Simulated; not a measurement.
## NdSb: single point with PBE

The system is NdSb.

```
CELL_PARAMETERS angstrom
0.00000 3.16900 3.16900
3.16900 0.00000 3.16900
3.16900 3.16900 0.00000
ATOMIC_POSITIONS crystal
Nd 0.00000 0.00000 0.00000
Sb 0.50000 0.50000 0.50000
```

```json
{
  "Program": "unnamed code",
  "Task": "single point",
  "Functional": "PBE",
  "Potentials or basis": "built-in PAW",
  "Cutoff": "420 eV (not typed: the program's choice for these potentials)",
  "k mesh": "7 × 7 × 7",
  "Occupations": "gaussian, width 0.027 eV",
  "Spin": "collinear spin, ferromagnetic start",
  "Starting moments": "[3.0, 0.0] μB"
}
```

- Pressure: 2.1 GPa
- Band gap on the k mesh: none (metal or under the smearing width)
- Net moment: 3.04 μB per cell
- Absolute moment: 3.29 μB per cell
- Site moments: Nd +3.12; Sb -0.10 μB

Levels at points of the mesh, in eV from the Fermi level:
Spin up:
```tsv
k point	band 12	band 13	band 14	band 15	band 16	band 17	band 18	band 19	band 20	band 21
(0.00, 0.00, 0.00)	-0.64	-0.64	-0.43	-0.43	-0.43	0.42	1.44	1.44	1.44	1.82
```
Spin down:
| k point | band 10 | band 11 | band 12 | band 13 | band 14 | band 15 | band 16 | band 17 |
| --- | --- | --- | --- | --- | --- | --- | --- | --- |
| (0.00, 0.00, 0.00) | -9.15 | 0.26 | 0.26 | 0.26 | 1.46 | 1.77 | 1.77 | 1.77 |

It took 6.6 s on 2 threads of Arm Neoverse V1, with other jobs on the host, peak memory 0.35 GiB.

Caveat: the magnetic or orbital state may not be the lowest; spin-orbit coupling is left out, which moves the levels of the heavy elements; without U or exact exchange the f levels are misplaced, which can close gaps and shift moments and volumes. The state reached can hang on the start; a lower one may exist.
